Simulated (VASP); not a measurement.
Set up this calculation in VASP 6.6.1, as an ASE script.

* Task: band structure
* Functional: PBE
* Dispersion: D3(BJ)
* Potentials or basis: VASP PAW PBE potentials, release 64 (Zr_sv, S)
* Cutoff: 520 eV
* k mesh: 7 × 7 × 7
* Occupations: gaussian, width 0.1 eV
* Spin: spin-orbit coupling, no magnetisation
* Further INCAR settings: ALGO = Fast; EDIFF = 1.00e-06; NBANDS = 30; ISYM = 0

The structure of ZrS lies in ZrS.xyz:

```xyz
2
Lattice="0.0000000000 2.6250000000 2.6250000000 2.6250000000 0.0000000000 2.6250000000 2.6250000000 2.6250000000 0.0000000000" Properties=species:S:1:pos:R:3 pbc="T T T"
Zr     0.0000000000      0.0000000000      0.0000000000
S      2.6250000000      2.6250000000      2.6250000000
```

The input as run:

run.py

```python
from ase.calculators.vasp import Vasp
from ase.dft.bandgap import bandgap
from ase.io import read

atoms = read('ZrS.xyz')
calc = Vasp(
    directory='calc',
    xc='pbe',
    pp='PBE',
    setups='recommended',
    prec='Accurate',
    encut=520,
    ediff=1e-06,
    ismear=0,
    sigma=0.1,
    lreal=False,
    lasph=True,
    nelm=100,
    algo='Fast',
    isif=2,
    lwave=False,
    lcharg=True,
    lorbit=11,
    lsorbit=True,
    gga_compat=False,
    lmaxmix=4,
    ivdw=12,
    kpts=[7, 7, 7],
    gamma=True,
    nbands=30,
)
atoms.calc = calc

print('energy (eV):', atoms.get_potential_energy())
print('free energy (eV):', atoms.get_potential_energy(force_consistent=True))
efermi = calc.get_fermi_level()
print('Fermi level (eV):', efermi)
path = atoms.cell.bandpath(npoints=60, eps=1e-4)
print('path:', path.path)
calc.set(kpts=path.kpts, reciprocal=True, icharg=11, isym=0, lcharg=False)
calc.calculate(atoms)
print('gap on the path (eV):', bandgap(calc, efermi=efermi)[0])
print('direct gap on the path (eV):', bandgap(calc, efermi=efermi, direct=True)[0])
```

Potentials or basis: VASP PAW PBE potentials, release 64 (Zr_sv, S).

Run with:

```sh
$ python run.py
```

It gave:

```json
{
 "Dispersion energy per atom": "-0.498 eV"
}
```

Caveat: the log is that of the step along the path at fixed density, whose energy, stress, charges and moments have no meaning.

It took 7.9 min on 1 thread of AMD EPYC 7R43 64-Core Processor (Zen 3), on a shared host, peak memory 0.26 GiB.
